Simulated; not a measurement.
Runs of the program on CrAgO2. The structure is trigonal, space group R-3m (No. 166). Conventional cell: a = 2.985 Å, b = 2.985 Å, c = 18.510 Å, α = 90.00°, β = 90.00°, γ = 120.00°. Around Ag (site symmetry -3m) lie 2 O at 2.07 Å. Cr (site symmetry -3m) is surrounded by 6 O at 2.00 Å. Around O (site symmetry 3m) lie 3 Cr at 2.00 Å and 1 Ag at 2.07 Å.

| task | level | cutoff (eV) | gap on the mesh (eV) | pressure (GPa) | moment (μB) | V0 of scaled cells (Å³/atom) | B0 (GPa) | largest force (eV/Å) |
| --- | --- | --- | --- | --- | --- | --- | --- | --- |
| equation of state | LDA | - | - | - | - | (a) | 201 | - |
| band structure | r2SCAN | 373 | 1.46 | 0.1 | 3.00 | - | - | 0.57 |
| equation of state | PBEsol | - | - | - | - | 11.67 | 181 | - |
| band structure | LDA | 373 | 0.34 | -9.6 | 3.00 | - | - | (b) |
| band structure | PBEsol | 373 | 0.51 | -3.4 | 3.00 | - | - | 0.67 |
| equation of state | r2SCAN | - | - | - | - | 11.91 | 178 | - |

Alike in all rows: potentials or basis all-electron LAPW, scalar-relativistic; spin collinear, ferromagnetic start; cell as given; k mesh 10 × 10 × 10; smearing fermi-dirac 0.05 eV; basis error allowed 0.002 eV/atom.

Q: Fill in the values left out.

A: (a) 11.27; (b) 0.76.

Caveats: the cell was scaled at fixed shape and fractional positions, which overstates the stiffness of a crystal with free parameters, most of all of layers and chains (some runs); a cell with one magnetic atom can't hold antiferromagnetic order, which such compounds often take (some runs).

A k mesh can miss the band edges, and the runs leave out spin-orbit coupling on Ag.

Wall time of the runs with 4 atoms in the input: PBEsol band structure, 62 s; LDA band structure, 69 s; r2SCAN band structure, 84 s; LDA equation of state, 6.8 min; PBEsol equation of state, 6.9 min; r2SCAN equation of state, 9.8 min. They ran on 4 threads of Intel Xeon at 2.7 GHz. Each time covers all that its run computed. The hosts were shared with other jobs. The program was a development build.
